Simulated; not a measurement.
Ti2O, before and after

The guess for Ti2O was made by a generator: random cell by space group and Wyckoff sites (P-6m2, No. 187). Lengths were set from tabulated atomic sizes, so they are only a guess.

start.cif

```cif
data_structure
_symmetry_space_group_name_H-M 'P 1'
_symmetry_Int_Tables_number 1
_cell_length_a 3.4121
_cell_length_b 3.4121
_cell_length_c 7.4012
_cell_angle_alpha 90.000
_cell_angle_beta 90.000
_cell_angle_gamma 120.000
_cell_volume 74.62
loop_
_atom_site_label
_atom_site_type_symbol
_atom_site_fract_x
_atom_site_fract_y
_atom_site_fract_z
_atom_site_occupancy
Ti1 Ti 0.00000 0.00000 0.50000 1
Ti2 Ti 0.33333 0.66667 0.50000 1
Ti3 Ti 0.00000 0.00000 0.81876 1
Ti4 Ti 0.00000 0.00000 0.18124 1
O1 O 0.33333 0.66667 0.00000 1
O2 O 0.66667 0.33333 0.00000 1
```

These are results of DFT PBE, scalar-relativistic, plane waves, PAW, not measurements. Cutoff 420 eV, Gaussian smearing, Γ-centred meshes. Cell and atoms relax first on a coarse mesh and then on a finer one. In between, the cell is made exact in the group found at 0.06 Å. In metals the finer mesh still leaves noise of several meV/atom or more. The steps can't lower the symmetry of their start. Collinear spin, starting moments Ti 1.0 (×4) μB.

end.cif

```cif
data_structure
_symmetry_space_group_name_H-M 'P 1'
_symmetry_Int_Tables_number 1
_cell_length_a 3.6607
_cell_length_b 3.6607
_cell_length_c 7.5089
_cell_angle_alpha 90.000
_cell_angle_beta 90.000
_cell_angle_gamma 120.000
_cell_volume 87.14
loop_
_atom_site_label
_atom_site_type_symbol
_atom_site_fract_x
_atom_site_fract_y
_atom_site_fract_z
_atom_site_occupancy
Ti1 Ti 0.00000 0.00000 0.50000 1
Ti2 Ti 0.33333 0.66667 0.50000 1
Ti3 Ti 0.00000 0.00000 0.85357 1
Ti4 Ti 0.00000 0.00000 0.14643 1
O1 O 0.33333 0.66667 0.00000 1
O2 O 0.66667 0.33333 0.00000 1
```

The symmetry stays P-6m2 (No. 187). The volume per atom grows by 16.8 %, from 12.4 to 14.5 Å³. The shortest distance goes from 1.97 Å (O–O and Ti–Ti) to 2.11 Å (O–O and Ti–Ti). The energy falls by about 0.39 eV/atom (the start's value is from the coarse mesh).

For Ti2O, the volume per atom is 14.52 Å³ and the density is 4.26 g/cm³. The formation energy is +0.29 eV/atom, the gap on the 12×12×6 mesh of the 6-atom cell is 0 eV (a metal) and the net moment per atom is 0.09 μB. The moment by site is Ti -0.2 (×2) μB.

The zero of energy is the elements' standard structures at the same level (O₂ as a molecule); no fitted shifts are applied. The separate elements lie lower, so it is unstable against them.

The last run used collinear spin and Gaussian smearing of 0.10 eV. The magnetic state reached may not be the lowest. A structure relaxed within its symmetry needn't be a true minimum. In all, the 3 runs took 10 min on 1 thread of AMD EPYC 7R43 64-Core Processor (Zen 3) (shared host). Another cell of Ti2O relaxed alike but without spin, in P-3m1 (a cell as deposited in COD), lies 2.09 eV/atom lower, so this cell isn't the stable form at this level. Site moments count only spheres around the atoms; the net moment includes the space between them.
